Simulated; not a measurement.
CsH: the effect of functional

The system is CsH.

```
Cs H
1.0
     0.00000    3.14491    3.14491
     3.14491    0.00000    3.14491
     3.14491    3.14491    0.00000
Cs H
1 1
Direct
  0.00000 0.00000 0.00000
  0.50000 0.50000 0.50000
```

The cell isn't the ideal one: volume scaled by 0.96.

Alike in all runs:

```yaml
Program: an electronic-structure code
Task: single point
Potentials_or_basis: built-in PAW
k_mesh: 7 × 7 × 7
Occupations: fermi-dirac, width 0.05 eV
Spin: no spin polarisation
```

```csv
functional,cutoff,gap on the mesh (eV),pressure (GPa)
LDA,420 eV (not typed: the program's choice for these potentials),2.19,-0.9
PBEsol,420 eV (not typed: the program's choice for these potentials),2.36,-0.2
r2SCAN,500 eV (not typed: the program's choice for these potentials),?,?
```

**Question.** What does the run with functional r2SCAN give?

**Answer.** gap on the mesh 2.87 eV; pressure 0.4 GPa.

Caveats: odd divisions of the mesh miss points on the zone boundary, where band edges often lie, so the gap on the mesh can be too wide; spin-orbit coupling is left out, which moves the levels of the heavy elements; the PAW data sets come from PBE, with cores solved anew for the run's functional, which leaves a small shift of forces and pressure.

A k mesh can miss the band edges.

Runs at the PBE level aren't shown here.

Wall time of the runs with 2 atoms in the input: LDA single point, 0.56 s; PBEsol single point, 0.62 s; r2SCAN single point, 1.7 s. They ran on 2 threads of Arm Neoverse V2. The times give a sense of scale, and aren't a controlled comparison. The hosts were shared, and the program was a development build.
